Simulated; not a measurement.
Ga2AsP: the effect of functional

The system is Ga2AsP.

```
As Ga P
1.0
     1.97812    1.14207    6.45976
    -1.97812    1.14207    6.45976
     0.00000   -2.28414    6.45976
As Ga P
1 2 1
Direct
  0.87507 0.87507 0.87507
  0.49751 0.49751 0.49751
  0.00244 0.00244 0.00244
  0.37498 0.37498 0.37498
```

The cell comes from a database or a generator and needn't be the stable form of this composition.

The cell isn't the ideal one: volume scaled by 1.02.

Alike in all runs:

| Property | Result |
| --- | --- |
| Program | unnamed code |
| Task | single point |
| Potentials or basis | all-electron LAPW, scalar-relativistic |
| Cutoff | 294 eV (chosen from the basis error) |
| Basis error allowed | 0.002 eV/atom |
| k mesh | 8 × 8 × 8 |
| Occupations | fermi-dirac, width 0.05 eV |
| Spin | no spin polarisation |

Q: One run gave: gap on the mesh 1.33 eV; pressure -1.5 GPa. Which functional did it use?
A. PBEsol
B. r2SCAN
C. LDA

A: B.

```tsv
functional	gap on the mesh (eV)	pressure (GPa)
LDA	0.65	-3.8
PBEsol	0.79	-1.8
r2SCAN	1.33	-1.5
```

A k mesh can miss the band edges.

Wall times with 4 atoms in the input: r2SCAN single point, 65 s; PBEsol single point, 70 s; LDA single point, 71 s. They ran on 2 threads of Arm Neoverse V2. Each time covers all that its run computed. The hosts were shared with other jobs. The program was a development build.
